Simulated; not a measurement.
# Does relaxation matter for the field gradients of Si₃N₄?

Start: a COD entry.

```cif
data_Si3N4
_symmetry_space_group_name_H-M 'P31c'
_symmetry_Int_Tables_number 159
_cell_length_a 7.7660
_cell_length_b 7.7660
_cell_length_c 5.6297
_cell_angle_alpha 90.000
_cell_angle_beta 90.000
_cell_angle_gamma 120.000
loop_
_atom_site_label
_atom_site_type_symbol
_atom_site_symmetry_multiplicity
_atom_site_Wyckoff_symbol
_atom_site_fract_x
_atom_site_fract_y
_atom_site_fract_z
Si1 Si 6 c 0.0781 0.5071 0.6764
Si7 Si 6 c 0.2530 0.1679 0.4600
N13 N 2 a 0.0000 0.0000 0.5000
N15 N 2 b 0.3333 0.6667 0.6300
N17 N 6 c 0.6530 0.6115 0.4525
N23 N 6 c 0.3160 0.3191 0.7205
```

One atom of each set is listed.

The numbers come from a DFT calculation (PBE, plane waves and PAW, scalar-relativistic, 420 eV cutoff, Γ-centred 4×4×5 k-points, Fermi–Dirac smearing 0.02 eV).

The largest force at the start is 2.2 eV/Å. Relaxing the ions at fixed cell moves them by 0.152 Å at most (atom 14, N) and 0.058 Å rms. End positions:

Si1 (0.0824, 0.5118, 0.6789)
Si7 (0.2536, 0.1677, 0.4719)
N13 (0.0000, 0.0000, 0.4731)
N15 (0.3333, 0.6667, 0.6208)
N17 (0.6559, 0.6101, 0.4519)
N23 (0.3162, 0.3187, 0.7188)

```json
{"site": "Si1", "moved (Å)": "0.038", "first shell before": "4 N at 1.69–1.76 Å", "first shell after": "4 N at 1.73–1.75 Å", "V_zz before (10²¹ V/m²)": "-2.66", "η before": "0.81"}
{"site": "Si7", "moved (Å)": "0.067", "first shell before": "4 N at 1.68–1.79 Å", "first shell after": "4 N at 1.72–1.74 Å", "V_zz before (10²¹ V/m²)": "-2.49", "η before": "0.54"}
{"site": "N13", "moved (Å)": "0.152", "first shell before": "3 Si at 1.75 Å", "first shell after": "3 Si at 1.74 Å", "V_zz before (10²¹ V/m²)": "-5.15", "η before": "0.00"}
{"site": "N15", "moved (Å)": "0.052", "first shell before": "3 Si at 1.75 Å", "first shell after": "3 Si at 1.73 Å", "V_zz before (10²¹ V/m²)": "-4.16", "η before": "0.00"}
{"site": "N17", "moved (Å)": "0.030", "first shell before": "3 Si at 1.69–1.76 Å", "first shell after": "3 Si at 1.74–1.75 Å", "V_zz before (10²¹ V/m²)": "-4.46", "η before": "0.14"}
{"site": "N23", "moved (Å)": "0.010", "first shell before": "3 Si at 1.68–1.79 Å", "first shell after": "3 Si at 1.72–1.75 Å", "V_zz before (10²¹ V/m²)": "-4.38", "η before": "0.13"}
```

Task: How do the gradients change?

Result: 

```csv
site,V_zz after,η after,change of V_zz
Si1,1.54,1.00,–
Si7,0.86,0.73,+3.35
N13,-5.53,0.00,-0.38
N15,-3.83,0.00,+0.33
N17,-4.58,0.12,-0.12
N23,-4.41,0.11,-0.03
```

The largest change of V_zz along a kept axis is on Si7, from -2.49 to 0.86. In per cent, |V_zz| changes by -8 to +7 on N (all sites that start above 0.5, bar those whose gradient vanishes or changes sign or whose main axis turns by over 40°). Where |V_zz| stays above 0.1 and the axes keep their order, η moves most on Si7, from 0.54 to 0.73. V_zz changes sign on Si7 (axis turned by 30°). On Si1 the largest principal value lies along another axis in the second run, so the two V_zz can't be compared directly.

Before: At this cell the principal stresses reach 7 GPa in size with PBE, which can matter for small gradients.

Of two timed runs behind this (inputs of 28 atoms), the shorter took 70 s of wall time and the longer 3.2 min, on one thread of Arm Neoverse V1. Launch command: `dft run input.yaml --threads 1 --pin off --max-ram 2560MiB --backend cpu --events-out ev --progress --plain --runs-dir out`. The hosts were shared with other jobs. The program was a development build.
